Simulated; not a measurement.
Set up this calculation, as the native input.

- Task: band structure
- Functional: r2SCAN
- Potentials or basis: built-in PAW
- Cutoff: 500 eV (not typed: the program's choice for these potentials)
- k mesh: 9 × 9 × 2
- Occupations: fermi-dirac, width 0.05 eV
- Spin: no spin polarisation
- Path: [["G", "M", "K", "G", "A", "L", "H", "A"], ["L", "M"], ["K", "H"]]
- Points for each segment of the path: 14

The system is MoSeS, a slab with vacuum.

```
Mo Se S
1.0
     3.24981    0.00000    0.00000
    -1.62490    2.81442    0.00000
     0.00000    0.00000   22.18204
Mo Se S
2 2 2
Cartesian
  1.6249 0.9381 9.9881
  0.0000 1.8763 3.3626
  0.0000 1.8763 8.3087
  0.0000 1.8763 11.6663
  1.6249 0.9381 4.8952
  1.6249 0.9381 1.8310
```

The input as run:

input.yaml

```yaml
crystal:
  lattice:
    - [3.2498074647, 0.0, 0.0]
    - [-1.6249037323, 2.8144158218, 0.0]
    - [0.0, 0.0, 22.1820353282]
  atoms:
    - { symbol: Mo, position: [0.6666666667, 0.3333333333, 0.4502804] }
    - { symbol: Mo, position: [0.3333333333, 0.6666666667, 0.15159088] }
    - { symbol: Se, position: [0.3333333333, 0.6666666667, 0.3745676] }
    - { symbol: Se, position: [0.3333333333, 0.6666666667, 0.52593652] }
    - { symbol: S, position: [0.6666666667, 0.3333333333, 0.22068462] }
    - { symbol: S, position: [0.6666666667, 0.3333333333, 0.08254398] }
hamiltonian:
  xc: r2scan
  pseudopotentials: { kind: paw }
kpoints:
  mp_grid: { grid: [9, 9, 2] }
  band_path:
    path:
      - [[0.0, 0.0, 0.0], [0.5, 0.0, 0.0], [0.3333333333, 0.3333333333, 0.0], [0.0, 0.0, 0.0], [0.0, 0.0, 0.5], [0.5, 0.0, 0.5], [0.3333333333, 0.3333333333, 0.5], [0.0, 0.0, 0.5]]
      - [[0.5, 0.0, 0.5], [0.5, 0.0, 0.0]]
      - [[0.3333333333, 0.3333333333, 0.0], [0.3333333333, 0.3333333333, 0.5]]
    npoints: 14
scf:
  occupations: { method: fermi_dirac, width: 0.05 }
  n_extra_bands: 15
output:
  forces: true
  stress: true
  eigenvalues: true
  fatbands: false
  write_density: true
  write_potential: true
  elf: true
  volumetric_format: npy
```

Potentials or basis: built-in PAW.

The run is started by

```console
$ dft run input.yaml --threads 2 --pin off --max-ram 5632MiB --backend cpu --events-out ev --progress --plain --runs-dir out
```

It gave:

The largest force is 0.026 eV/Å, the band gap on the k mesh is 0.76 eV, direct and the band gap along the path is 0.76 eV, direct.

Caveat: the PAW data sets come from PBE, with cores solved anew for the run's functional, which leaves a small shift of forces and pressure.

It took 100 s on 2 threads of Arm Neoverse V1, on a shared host, peak memory 1.4 GiB.
